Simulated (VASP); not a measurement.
Here is a VASP 6.6.1 calculation.

INCAR

```
PREC = Accurate
ENCUT = 520
EDIFF = 1E-7
ISMEAR = 0
SIGMA = 0.01
LREAL = False
LASPH = True
NELM = 100
ALGO = Normal
ISIF = 2
LWAVE = False
LCHARG = False
GGA = PE
NBANDS = 17
```

File KPOINTS:

```
regular mesh
0
Gamma
  5 5 5
```

The input POSCAR:

```
GeSe
1.0
    0.0000000000      2.8635826118      2.8635826118
    2.8635826118      0.0000000000      2.8635826118
    2.8635826118      2.8635826118      0.0000000000
Ge Se
1 1
Direct
    0.0000000000      0.0000000000      0.0000000000
    0.5000000000      0.5000000000      0.5000000000
```

Potentials or basis: VASP PAW PBE potentials, release 64 (Ge_d, Se).

The run is started by

```console
$ cat potpaw_PBE.64/Ge_d/POTCAR potpaw_PBE.64/Se/POTCAR > POTCAR
$ mpirun -np 1 vasp_std > vasp.out
```

Q: Estimate the pressure.

A: -1.8 GPa.

Time and hardware: the PBE single point behind this (2 atoms in its input) needed 9.6 s of wall time on one MPI rank of Intel Xeon Platinum 8488C (Sapphire Rapids). The host was shared with other jobs, which can slow a run.
